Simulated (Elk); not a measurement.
# TlBr under changes of volume

One of the cells (31.522 Å³/atom); the others are scaled copies at fixed shape and fractional positions:

```
CELL_PARAMETERS angstrom
3.98000 0.00000 0.00000
0.00000 3.98000 0.00000
0.00000 0.00000 3.98000
ATOMIC_POSITIONS crystal
Tl 0.00000 0.00000 0.00000
Br 0.50000 0.50000 0.50000
```

- Program: Elk 11.2.3 (patched build)
- Functional: PBEsol
- Potentials or basis: APW+lo converged
- rgkmax: 10
- k mesh: 7 × 7 × 7
- Occupations: fermi-dirac, width 0.05 eV
- Spin: no spin polarisation

| volume (Å³/atom) | energy over the lowest point (meV/atom) | gap on the mesh (eV) |
| --- | --- | --- |
| 29.631 | 0.16 | 2.11 |
| 30.262 | 0.00 | 2.13 |
| 30.892 | 1.95 | 2.16 |
| 31.522 | 5.72 | 2.19 |
| 32.153 | ? | ? |
| 32.783 | 17.96 | 2.24 |
| 33.414 | 26.03 | 2.27 |

Problem. What does the run at 32.153 Å³/atom give?

Solution. Energy over the lowest point 11.13 meV/atom; gap on the mesh 2.22 eV.

Worked out: A Birch-Murnaghan fit of order 3 (a polynomial in V^(-2/3)) to the other rows has its minimum at 29.99 Å³/atom with B0 = V·E''(V) = 27 GPa and B' = 5.2. It gives 11.14 meV/atom at 32.153 Å³/atom, against the run's 11.13. A straight line through the other rows of the gap, of slope 1.35 eV per unit of ln V (its deformation potential), gives 2.22 eV, against the run's 2.22.

Energies are extrapolated to zero smearing.

Caveats: spin-orbit coupling is left out, which as a rule narrows the gap of such compounds by several tenths of an eV; an odd mesh through Γ misses points on the zone boundary, where band edges often lie.

Time and hardware: 7 timed runs behind this (PBEsol equation of state; inputs of 2 atoms) needed 35 to 42 s of wall time each (median 39 s), on 2 threads of Arm Neoverse V1. Launch command: `OMP_NUM_THREADS=2 elk`. The hosts were shared with other jobs.
